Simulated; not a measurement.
# Hf2S: the cost of one run

Computed with an electronic-structure code (DFT r2SCAN, scalar-relativistic, plane waves, PAW, unless a step's input says otherwise).

### Step 1. The structure to begin with

The structure is hexagonal, space group P6_3/mmc (No. 194). Conventional cell: a = 3.381 Å, b = 3.381 Å, c = 11.741 Å, α = 90.00°, β = 90.00°, γ = 120.00°. Hf (site symmetry 3m) is surrounded by 3 S at 2.63 Å. S (site symmetry -6m2) is surrounded by 6 Hf at 2.63 Å.

Coordinates:

```xyz
6
Lattice="-3.3814 0.0000 0.0000 -1.6907 -2.9284 0.0000 0.0000 0.0000 11.7410" Properties=species:S:1:pos:R:3 pbc="T T T"
Hf   -3.3814   -1.9523   10.5637
Hf   -1.6907   -0.9761    4.6932
Hf   -3.3814   -1.9523    7.0477
Hf   -1.6907   -0.9761    1.1773
S    -5.0721   -2.9284    8.8057
S     0.0000    0.0000    2.9352
```

It goes back to an entry of the Materials Project, which need not be the stable form.

This cell was relaxed beforehand with the same method: volume 19.38 Å³/atom, gap on the mesh none (metal).

### Step 2. Zero of energy

The reference gives a free energy of -64750.9119 eV, pressure 0.01 GPa, largest force 0.005 eV/Å and gap on the mesh none (metal). It was computed beforehand with the settings of the runs below.

### Step 3. Next: a stacking-fault curve

The cut lies on the cell's a–b face, a (0 0 1) plane of area 9.90 Å², between layers 2.36 Å apart (Hf below, Hf above); the cell is 11.7 Å thick. Vector c is tilted by f times 1·a + 1·b (length 5.857 Å) with the atoms' Cartesian places fixed: one unrelaxed fault per cell.

### Step 4. Point f = 0.167

input.yaml reads:

```yaml
crystal:
  lattice:
    - [-3.3814293755, 0.0, 0.0]
    - [-1.6907146878, -2.9284037403, 0.0]
    - [-0.8455264153, -0.4881649035, 11.7409506909]
  atoms:
    - { symbol: Hf, position: [0.5166814859, 0.5166814859, 0.8997311381] }
    - { symbol: Hf, position: [0.2666981526, 0.2666981526, 0.3997311381] }
    - { symbol: Hf, position: [0.5666018474, 0.5666018474, 0.6002688619] }
    - { symbol: Hf, position: [0.3166185141, 0.3166185141, 0.1002688619] }
    - { symbol: S, position: [0.874975, 0.874975, 0.75] }
    - { symbol: S, position: [-0.041675, -0.041675, 0.25] }
basis:
  ecutwfc: 500
kpoints:
  mp_grid: { grid: [16, 16, 4] }
hamiltonian:
  xc: r2scan
scf:
  occupations: { method: gaussian, width: 0.15 }
output:
  forces: true
  stress: true
  eigenvalues: true
```

Launch:

```sh
$ dft run input.yaml --threads 2 --pin off --max-ram 5120MiB --backend cpu --events-out ev --progress --plain --runs-dir out
```

What time and memory should one allow on 2 threads of Oxide Virtual Turin-like (Zen 5), shared host?

About 1.7 min, with a peak of 2 GiB.
